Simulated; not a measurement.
The cell is OH₃Br (R3m) from a database of computed structures; cell and atoms were relaxed with r2SCAN+rVV10. Around H lie 1 O at 1.01 Å and 1 Br at 2.09 Å; around Br lie 3 H at 2.09 Å; around O lie 3 H at 1.01 Å.

Space group R3m:H (No. 160). a = 5.044 Å, b = 5.044 Å, c = 8.612 Å, α = 90.00°, β = 90.00°, γ = 120.00°
```
atom  site  symmetry       x       y       z
   H    9b        .m  0.2188  0.1094  0.4239
  Br    3a        3m  0.0000  0.0000  0.0064
   O    3a        3m  0.0000  0.0000  0.4632
```

The questions ask for values computed with a plane-wave code on this geometry. No spin polarisation and no zero-point or thermal motion.

Given (6×6×6 mesh): The r2SCAN gap is direct at Γ: 5.00 eV.

Question: What does LDA give for the gap (6×6×6 mesh)?

Answer: LDA gives a direct gap of 4.06 eV at Γ. The gap differs by -0.94 eV from r2SCAN's.

Question: How does the gap change from r2SCAN to HSE06 (4×4×4)?

Answer: The HSE06 gap is direct at Γ: 5.67 eV. The gap differs by +0.67 eV from r2SCAN's.

Question: What does PBE0 give for the gap (4×4×4 mesh)?

Answer: The PBE0 gap is direct at Γ: 6.39 eV. The gap differs by +1.39 eV from r2SCAN's.

Question: What does r2SCAN0 give for the gap (4×4×4 mesh)?

Answer: r2SCAN0 gives a direct gap of 6.69 eV at Γ. The gap differs by +1.69 eV from r2SCAN's.

Question: Order these levels by the gap that they give, smallest first.
A. DDH-PBE0
B. HSE06
C. LDA
D. PBE0
E. r2SCAN
F. PBE
G. r2SCAN0

Answer: C (4.06 eV), F (4.41 eV), E (5.00 eV), B (5.67 eV), D (6.39 eV), G (6.69 eV), A (7.22 eV).

Question: Roughly how does the cost of the DDH-PBE0 run (4×4×4) compare with r2SCAN's (6×6×6)?

Answer: About 7 times as much (2.3 core-minutes against 21 core-seconds, on 4 threads of Arm Neoverse V1, on a shared host).

Question: What are ε∞ and the Born charges with PBE?

Answer: ε∞: a tensor with principal values 2.55, 2.98, 2.98. Born charges, averaged over directions: H +0.83, Br -1.07, O -1.43 e.

Spin-orbit coupling is left out.

The meshes of the hybrids are coarse, so their gaps aren't converged to the digits shown.
